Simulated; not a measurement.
CrCuSe2:

```
Se Cu Cr
1.0
     1.83800    1.06117    6.45667
    -1.83800    1.06117    6.45667
     0.00000   -2.12234    6.45667
Se Cu Cr
2 1 1
Direct
  0.26100 0.26100 0.26100
  0.73900 0.73900 0.73900
  0.85600 0.85600 0.85600
  0.00000 0.00000 0.00000
```

Base run:

| Property | Result |
| --- | --- |
| Program | unnamed code |
| Functional | PBEsol |
| Potentials or basis | built-in PAW |
| Cutoff | 420 eV (not typed: the program's choice for these potentials) |
| k mesh | 9 × 9 × 9 |
| Occupations | fermi-dirac, width 0.05 eV |
| Spin | collinear spin, ferrimagnetic start |
| Starting moments | [0.0, 0.0, 0.6, -1.5] μB |

Its results: band gap on the k mesh 0.10 eV, indirect (least direct gap 0.45 eV); pressure -2.7 GPa; largest force 0.807 eV/Å.

**Question.** The run is repeated on the same cell with these changes: spin from collinear spin, ferrimagnetic start to no spin polarisation. What comes out?

**Answer.** Band gap on the k mesh none (metal or under the smearing width); pressure -8.5 GPa; largest force 0.835 eV/Å.

Caveats: the PAW data sets come from PBE, with cores solved anew for the run's functional, which leaves a small shift of forces and pressure; odd divisions of the mesh miss points on the zone boundary, where band edges often lie, so the gap on the mesh can be too wide (some runs).

A k mesh can miss the band edges.

Time and hardware: of two timed runs behind this (PBEsol single point; inputs of 4 atoms), the shorter needed 59 s of wall time and the longer 95 s, on one thread of Intel Xeon at 2.3 GHz. Launch command: `dft run input.yaml --threads 1 --pin off --max-ram 3584MiB --backend cpu --events-out ev --progress --plain --runs-dir out`. The hosts were shared, so the times are rough. The program was a development build.
